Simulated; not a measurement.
Wanted: the native input for a run.

```yaml
Task: relaxation of cell and atoms
Functional: BLYP
Potentials_or_basis: built-in PAW
Cutoff: "420 eV (not typed: the program's choice for these potentials)"
k_mesh: 10 × 10 × 8
Occupations: fermi-dirac, width 0.05 eV
Spin: no spin polarisation
```

The system is NbB2.

```
Nb B
1.0
     3.08600    0.00000    0.00000
    -1.54300    2.67255    0.00000
     0.00000    0.00000    3.30600
Nb B
1 2
Direct
  0.00000 0.00000 0.00000
  0.66667 0.33333 0.50000
  0.33333 0.66667 0.50000
```

One way to write it, as run:

input.yaml

```yaml
crystal:
  lattice:
    - [3.086, 0.0, 0.0]
    - [-1.543, 2.6725543961, 0.0]
    - [0.0, 0.0, 3.306]
  atoms:
    - { symbol: Nb, position: [0.0, 0.0, 0.0] }
    - { symbol: B, position: [0.6666666667, 0.3333333333, 0.5] }
    - { symbol: B, position: [0.3333333333, 0.6666666667, 0.5] }
hamiltonian:
  xc: blyp
  pseudopotentials: { kind: paw }
kpoints:
  mp_grid: { grid: [10, 10, 8] }
scf:
  occupations: { method: fermi_dirac, width: 0.05 }
output:
  forces: true
  stress: true
  write_density: true
  write_potential: true
  elf: true
  volumetric_format: npy
relax:
  f_tol: 0.01
  max_steps: 40
  cell: { stress_tol: 0.05 }
```

Potentials or basis: built-in PAW.

Command:

```console
$ dft run input.yaml --threads 2 --pin off --max-ram 5632MiB --backend cpu --events-out ev --progress --plain --runs-dir out
```

Results of the run:

```
Relaxed volume                         : 9.59 Å³/atom
Relaxed cell                           : a = 3.113 Å, b = 3.113 Å, c = 3.429 Å, α = 90.00°, β = 90.00°, γ = 120.00°
Space group after relaxing (to 0.05 Å) : P6/mmm (No. 191)
Energy gained by relaxing              : 25.0 meV/atom
Ionic steps                            : 7
Pressure after relaxing                : 0.0 GPa
Band gap on the k mesh                 : none (metal or under the smearing width)
```

Caveat: the plane-wave basis is chosen anew once the cell has moved, so the energies of steps on either side of that aren't comparable; the PAW data sets come from PBE, with cores solved anew for the run's functional, which leaves a small shift of forces and pressure.

Run time: 2.4 s on 2 threads of AMD EPYC 9R45 96-Core Processor (Zen 5) (shared host), peak memory 0.4 GiB.
